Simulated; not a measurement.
# TlBi2 (P6/mmm): further runs, part 2 of 2

## Step 5: Single point, PBE

input.yaml reads:

```yaml
crystal:
  lattice:
    - [5.7086645028, 0.0, 0.0]
    - [-2.8543322514, 4.9438484811, 0.0]
    - [0.0, 0.0, 3.39375558]
  atoms:
    - { symbol: Bi, position: [0.3333333333, 0.6666666667, 0.5] }
    - { symbol: Bi, position: [0.6666666667, 0.3333333333, 0.5] }
    - { symbol: Tl, position: [0.0, 0.0, 0.0] }
hamiltonian:
  xc: pbe
  pseudopotentials: { kind: paw }
kpoints:
  mp_grid: { grid: [6, 6, 8] }
scf:
  occupations: { method: gaussian, width: 0.024 }
output:
  forces: true
  stress: true
  eigenvalues: true
  write_density: true
  write_potential: true
  elf: true
  volumetric_format: npy
```

Potentials or basis: built-in PAW.

The run is started by

```console
$ dft run input.yaml --threads 2 --pin off --max-ram 5632MiB --backend cpu --events-out ev --progress --plain --runs-dir out
```

The program printed:

```text
Warning: RAYON_NUM_THREADS=2 ignored (pool sized by the plan → 2); use --threads N
Engine: dft, aarch64-unknown-linux-gnu
Pseudopotentials: kind: paw
Pseudopotential: Bi, paw, valence charge 15, recommended cutoff 420 eV (normal), Bi.paw
Pseudopotential: Tl, paw, valence charge 13, recommended cutoff 420 eV (normal), Tl.paw
Functional definition: PBE
  parameter kappa = 0.804
  parameter beta = 0.06672455060314922
  exchange = pbe_x(kappa = kappa, mu = beta*pi^2/3)
  correlation = pbe_c(beta = beta)
Crystal: 3 atoms, lattice volume = 95.781 Å³
Basis set: ecut = 420 eV, 1883 PW (Γ), exchange–correlation on 80×80×48 points (8 copies of the dense FFT grid, shifted against one another)
Bands: 26, of which v1, the nominal top of the filled ones, is band 22 counted from 1 (21 counted from 0)
Symmetry: 24 space group operations
Space group: P6/mmm (ITA 191), of the structure as read, at distance tolerance 4.6e-5 Å
k-points: 35 of 288
Non-local potential: Bi, projectors of the file, l = 0: 2, l = 1: 2, l = 2: 2, l = 3: 2
Non-local potential: Tl, projectors of the file, l = 0: 2, l = 1: 2, l = 2: 2, l = 3: 1
PAW form: soft (Blöchl's): semilocal exchange-correlation on the pseudo side does not see the compensation charge
PAW one-centre angular grid: Bi, 590 points (default); XC on 64 Gauss nodes
PAW one-centre angular grid: Tl, 590 points (default); XC on 64 Gauss nodes
Initial density: superposition of atomic densities (neutral atoms: chi_scale 0, normalization atom), corrected by the library's trained network
Initial wavefunctions: pseudopotential atomic-orbital guess
Functional: x = pbe(κ = 0.804, μ = 0.2195149727645171), c = pbe(β = 0.06672455060314922)
SCF iter   1: F=—  HF=-36237.287954 eV  |F-HF|=—  |Δ(HF+E_count)|=         —  Δρ=1.29e-3  dr2=2.04e-3  ethr=1.77e-3  ⟨swp⟩=6.8  Hψ=4337  notcnv=0
preconditioner: auto → Kerker (q_TF=auto, 2.387 Å⁻¹)  [metal: Δε(μ)=0.026 eV  Ē_g=17.402 eV  σ=0.024 eV  W_gap=0.49  n_scr=26 (ndim 8)  ℏωp=24.9 eV  f_vac=0.000  D(μ)=3.95/eV (n_scr^D=32)]
SCF iter   2: F=—  HF=-36237.286380 eV  |F-HF|=—  |Δ(HF+E_count)|=   1.57e-3  Δρ=7.05e-4  dr2=5.86e-4  ethr=4.75e-6  ⟨swp⟩=2.1  Hψ=2020  notcnv=0  defer=4
SCF iter   3: F=—  HF=-36237.286442 eV  |F-HF|=—  |Δ(HF+E_count)|=   6.20e-5  Δρ=2.67e-4  dr2=8.40e-5  ethr=1.36e-6  ⟨swp⟩=2.3  Hψ=1369  notcnv=0  defer=5
SCF iter   4: F=—  HF=-36237.286422 eV  |F-HF|=—  |Δ(HF+E_count)|=   2.09e-5  Δρ=9.34e-5  dr2=7.35e-6  ethr=1.95e-7  ⟨swp⟩=2.4  Hψ=1348  notcnv=0  defer=5
SCF iter   5: F=—  HF=-36237.286422 eV  |F-HF|=—  |Δ(HF+E_count)|=   3.64e-8  Δρ=1.76e-5  dr2=4.45e-7  ethr=1.71e-8  ⟨swp⟩=2.0  Hψ=1643  notcnv=0  defer=5
SCF iter   6: F=-36237.286422 eV  HF=-36237.286422 eV  |F-HF|=6.85e-8  |Δ(HF+E_count)|=   1.15e-7  Δρ=1.01e-5  dr2=7.71e-8  ethr=2.33e-10  ⟨swp⟩=11.2  Hψ=6884  notcnv=0
SCF 1 converged in 6 iterations: F = -36237.286422 eV  dr2 = 7.71e-8
SCF converged after 6 iterations
Free energy (F): -36237.286422 eV
Harris-Foulkes:  -36237.286422 eV  (|F-HF|=6.85e-8)
Internal energy: -36237.285205 eV  (E = F + TS)
E sigma→0 (E₀):  -36237.285813 eV
Entropy (-TS):   -0.001217 eV (-0.406 meV/atom)
Fermi energy:    10.709490 eV
--- Per-component energies (eV) ---
  E_band       = -187.752259
  E_kinetic    = 937.041833
  E_local      = -3809.158936  (includes V_loc(G=0)·N_el)
  E_nonlocal   = 1436.460811
  E_hartree    = 1260.969576
  E_xc         = -533.526972
  E_vxc        = -430.789023  (∫ρ·V_xc dr)
  E_paw        = -31489.371054  (= ΣΔE_a)
  E_vpaw       = -843.257057  (= ΣTr[D̂ρ^β])
  E_aug_tail   = -0.000831  (compensation charges beyond the density's cutoff)
  E_ewald      = -4039.699632
  E_smearing   = -0.001217  (= −TS)
  E_closure    = 0.000000  (closes the sum)
  Σ components = -36237.286422   (vs F -36237.286422, Δ=0.00e0)
--- Forces (eV/Å), atoms counted from 1 ---
  atom   1  Bi    -0.00000000     0.00000000     0.00000000
  atom   2  Bi    -0.00000000    -0.00000000     0.00000000
  atom   3  Tl     0.00000000     0.00000000     0.00000000
  max |Σ_I F_I| component: 2.04e-16 eV/Å
--- Stress (GPa, compression-positive) ---
        0.670009      -0.000000       0.000000
        0.000000       0.670009       0.000000
        0.000000       0.000000       1.001871
  P = ⅓ Tr σ = 0.7806 GPa (7.806 kbar)
--- Band table (eV; the first three rows and the last of 35) ---
  k-point 0: bands = ["-12.4521", "-12.3741", "-12.3741", "-12.3532", "-12.2993", "-12.2993", "-12.2913", "-12.2913", "-12.2493", "-12.2493", "-2.2362", "-1.1712", "-0.8997", "-0.8997", "-0.7520", "-0.7520", "0.7022", "4.5727", "7.4376", "7.4376", "8.7343", "8.7343", "12.8016", "15.9192", "17.0935", "17.0935"]
  k-point 1: bands = ["-12.4253", "-12.3731", "-12.3731", "-12.3242", "-12.3091", "-12.3091", "-12.2905", "-12.2905", "-12.2574", "-12.2574", "-2.0647", "-1.0871", "-0.8919", "-0.8919", "-0.7889", "-0.7889", "0.8605", "4.6891", "7.6001", "7.6001", "8.9811", "8.9811", "11.1674", "14.2412", "16.9170", "16.9170"]
  k-point 2: bands = ["-12.3710", "-12.3710", "-12.3606", "-12.3326", "-12.3326", "-12.2887", "-12.2887", "-12.2769", "-12.2769", "-12.2539", "-1.5843", "-0.8828", "-0.8756", "-0.8756", "-0.8733", "-0.8733", "1.3034", "4.9405", "8.0431", "8.0431", "9.0112", "9.6980", "9.6980", "11.6644", "14.3008", "15.8535"]
  k-point 34: bands = ["-12.4277", "-12.3736", "-12.3521", "-12.3521", "-12.3357", "-12.3357", "-12.2977", "-12.2220", "-12.1846", "-12.1846", "-1.0711", "-1.0711", "-0.8502", "-0.8502", "-0.6234", "0.6837", "0.6837", "5.8197", "6.9406", "6.9571", "6.9571", "11.1121", "11.1121", "11.8754", "13.7929", "13.7929"]
```

rho_z.tsv:

```text
# z_ang	rho[e/angstrom^3]
# format = dft-planar-average/11
# lattice	5.708664503	0.000000000	0.000000000
# lattice	-2.854332251	4.943848481	0.000000000
# lattice	0.000000000	0.000000000	3.393755580
# sites	3
# site	83	0.000000000	3.295898987	1.696877790
# site	83	2.854332251	1.647949494	1.696877790
# site	81	0.000000000	0.000000000	0.000000000
0.000000	4.183791e-1
0.141406	4.012457e-1
0.282813	3.584821e-1
0.424219	3.079032e-1
0.565626	2.665591e-1
0.707032	2.470478e-1
[... 16 lines left out ...]
3.110943	3.584821e-1
3.252349	4.012457e-1
```

v_z.tsv:

```text
# z_ang	v_es[eV]	v_tot[eV]
# format = dft-planar-average/11
# xc	pbe
# density_cutoff_ev	1680
# datasets	Bi=:simpson_from_first_knot:soft	Tl=:simpson_from_first_knot:soft
# lattice	5.708664503	0.000000000	0.000000000
# lattice	-2.854332251	4.943848481	0.000000000
# lattice	0.000000000	0.000000000	3.393755580
# sites	3
# site	83	0.000000000	3.295898987	1.696877790
# site	83	2.854332251	1.647949494	1.696877790
# site	81	0.000000000	0.000000000	0.000000000
0.000000	7.648754e0	-1.568547e0
0.141406	7.658482e0	-1.517230e0
0.282813	7.696894e0	-1.415501e0
0.424219	7.766077e0	-1.321608e0
0.565626	7.826655e0	-1.293274e0
0.707032	7.728972e0	-1.514037e0
[... 16 lines left out ...]
3.110943	7.696894e0	-1.415501e0
3.252349	7.658482e0	-1.517230e0
```

It took 3.2 s on 2 threads of Arm Neoverse V2, shared host; peak memory 0.4 GiB.

What came out:

```
Free energy            : -36237.2864 eV
Pressure               : 0.8 GPa
Band gap on the k mesh : none (metal or under the smearing width)
```

Levels at points of the mesh, in eV from the Fermi level:
| k point | band 19 | band 20 | band 21 | band 22 | band 23 | band 24 | band 25 | band 26 |
| --- | --- | --- | --- | --- | --- | --- | --- | --- |
| (0.00, 0.00, 0.00) | -3.27 | -3.27 | -1.98 | -1.98 | 2.09 | 5.21 | 6.38 | 6.38 |
| (0.00, 0.00, -0.50) | -2.16 | -1.87 | -1.83 | -1.83 | -0.40 | 1.33 | 1.33 | 1.93 |
| (0.00, -0.50, 0.00) | -4.54 | -0.64 | -0.18 | 1.72 | 2.81 | 3.16 | 3.25 | 3.87 |
| (0.00, -0.50, -0.50) | -4.26 | -2.72 | -2.57 | -2.35 | 1.18 | 2.17 | 2.17 | 3.22 |

Caveat: spin-orbit coupling is left out, which moves the levels of the heavy elements.

## Step 6: Overview

```csv
smearing,gap on the mesh (eV),pressure (GPa)
gaussian 0.021 eV,none,0.8
gaussian 0.022 eV,none,0.8
gaussian 0.023 eV,none,0.8
gaussian 0.024 eV,none,0.8
```

Alike in all rows: task single point; level PBE; potentials or basis built-in PAW; no spin polarisation; cell as given; k mesh 6 × 6 × 8; cutoff (eV) 420.

Every run on the cell as given and a fine mesh finds a metal.

Caveats: spin-orbit coupling is left out, which moves the levels of the heavy elements.

Absolute energies hang on the potentials; compare differences alone.
